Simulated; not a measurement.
**Be2B**

```
Be B
1.0
     0.00000    2.33500    2.33500
     2.33500    0.00000    2.33500
     2.33500    2.33500    0.00000
Be B
2 1
Direct
  0.25000 0.25000 0.25000
  0.75000 0.75000 0.75000
  0.00000 0.00000 0.00000
```

Atoms are numbered in the order listed.

The geometry is COD entry 9009052, unchecked; take it as a test cell.

Methods: DFT, PBEsol, all-electron LAPW, scalar-relativistic; DFT, PBEsol, PAW with the program's default frozen-core files, scalar-relativistic.

For LAPW: a Γ-centred 12×12×12 k mesh, Fermi–Dirac smearing of 0.03 eV, basis error target 1 meV/atom, no spin polarisation. PAW takes a cutoff of 420 eV at this cell (files made with PBE, cores remade for this functional). The runs share mesh, smearing and spin set-up. Values come from LAPW unless marked.

```
Pressure at this cell                                                                                                  : -9.99 GPa
Band gap                                                                                                               : none: with an odd electron count and no spin polarisation the bands can't all be full, a metal in this set-up (in compounds, spin order or a distortion in a larger cell can open a gap)
Density of states at the Fermi level (0.2 eV bin)                                                                      : 0.83 states/eV per cell
Löwdin charges (with 0.58 e of the cell spilling out of the atomic basis, so their sizes and signs hang on that basis) : Be1 1.43, B3 -2.27 e
Bader charges (from the PAW run)                                                                                       : Be1 +1.52, B3 -3.05 e
Volume per atom                                                                                                        : 8.49 Å³
```

Cost: of two timed runs behind this (inputs of 3 atoms), the shorter took 7.8 s of wall time and the longer 24 s, on one thread of Arm Neoverse V1. Launch command: `dft run input.yaml --threads 1 --pin off --max-ram 4096MiB --backend cpu --events-out ev --progress --plain --runs-dir out`. The hosts were shared, so the times are rough. The program was a development build.
